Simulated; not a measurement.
A 6-atom cell of RuP2 (Pnnm) from a materials database, relaxed with r2SCAN. The symmetry is Pnnm (No. 58, orthorhombic); conventional cell a = 5.117 Å, b = 5.902 Å, c = 2.896 Å, 14.58 Å³ an atom. P has 1 P at 2.24 Å and 3 Ru at 2.36–2.37 Å; Ru has 6 P at 2.36–2.37 Å.

The axes x, y and z are those of this cell:
```
P Ru
1.0
     5.11675    0.00000    0.00000
     0.00000    5.90234    0.00000
     0.00000    0.00000    2.89608
P Ru
4 2
Direct
  0.33716 0.87354 0.50000
  0.66284 0.12646 0.50000
  0.16284 0.37354 0.00000
  0.83716 0.62646 0.00000
  0.50000 0.50000 0.50000
  0.00000 0.00000 0.00000
```

Unstrained: The PBE gap is indirect, 0.479 eV (k = (-1/2, -1/2, 0.141) to Γ–Z (0.44 of the way from Γ)), below the direct gap of 0.960 eV at Γ–T (0.50 of the way from Γ). The r2SCAN gap is indirect, 0.618 eV (k = (-1/2, -1/2, 0.141) to Γ–Z (0.44 of the way from Γ)), below the direct gap of 1.129 eV at Γ–T (0.50 of the way from Γ). The HSE06 gap is indirect, 1.057 eV (k = (-1/2, -1/2, 0.141) to Γ–Z (0.44 of the way from Γ)), below the direct gap of 1.788 eV at Γ–T (0.50 of the way from Γ). Meshes: PBE 6×4×8, r2SCAN 6×4×8, HSE06 4×4×6. Strains are changes of length per length, and xy shears are angles. After each strain the atoms were relaxed again with r2SCAN within the symmetry that the strain leaves, so tilts or polar shifts that break it weren't tested; points keep the names that they have in the unstrained zone. No spin polarisation and no zero-point or thermal motion.

Q: Estimate what isotropic +2.23 % on every length does to the gap.

A: PBE: the gap goes from 0.479 to 0.504 eV (+0.025 eV); the edges go from (-1/2, -1/2, 0.141) → Γ–Z (0.44) to (-1/2, -1/2, 0.143) → Γ–Z (0.45). r2SCAN: the gap goes from 0.618 to 0.640 eV (+0.022 eV); the edges go from (-1/2, -1/2, 0.141) → Γ–Z (0.44) to (-1/2, -1/2, 0.143) → Γ–Z (0.45). HSE06: the gap goes from 1.057 to 1.077 eV (+0.020 eV); the edges go from (-1/2, -1/2, 0.141) → Γ–Z (0.44) to (-1/2, -1/2, 0.143) → Γ–Z (0.45). The r2SCAN energy rises by 38.3 meV an atom.

Q: Estimate what xy shear, engineering strain (angle) -5.42 % does to the gap.

A: PBE: the gap goes from 0.479 to 0.186 eV (-0.293 eV); the edges go from (-1/2, -1/2, 0.141) → Γ–Z (0.44) to (-1/2, -1/2, 0.133) → Γ–Z (0.45). r2SCAN: the gap goes from 0.618 to 0.309 eV (-0.309 eV); the edges go from (-1/2, -1/2, 0.141) → Γ–Z (0.44) to (-1/2, -1/2, 0.133) → Γ–Z (0.45). HSE06: the gap goes from 1.057 to 0.717 eV (-0.340 eV); the edges go from (-1/2, -1/2, 0.141) → Γ–Z (0.44) to (-1/2, -1/2, 0.133) → Γ–Z (0.45). The r2SCAN energy rises by 23.6 meV an atom.

Q: Estimate what isotropic +0.39 % on every length does to the gap.

A: PBE: the gap goes from 0.479 to 0.485 eV (+0.006 eV). r2SCAN: the gap goes from 0.618 to 0.623 eV (+0.005 eV). HSE06: the gap goes from 1.057 to 1.062 eV (+0.005 eV). The r2SCAN energy rises by 1.3 meV an atom.

Spin-orbit coupling is left out.

Where an edge lies off the special points, it is a point of the mesh or the k point where a search put PBE's edge or least direct gap, reused for the other functionals, whose own edges may lie a little apart.

Coordinates of k points refer to the reciprocal vectors of the primitive cell of the runs.

The meshes of the hybrids are coarse, so their gaps aren't converged to the digits shown.

Wall-clock times with 6 atoms in the input: PBE single point (4 runs), 1.8 to 1.9 s each; r2SCAN single point (4 runs), 3.5 to 4.7 s each; HSE06 single point (4 runs), 71 to 77 s each. They ran on 4 threads of Intel Xeon 6975P-C (Granite Rapids). Launch command: `dft run input.yaml --threads 4 --pin off --max-ram 4608MiB --backend cpu --events-out ev --progress --plain --runs-dir out`. This isn't a like-for-like benchmark. The hosts were shared, and the program was a development build.
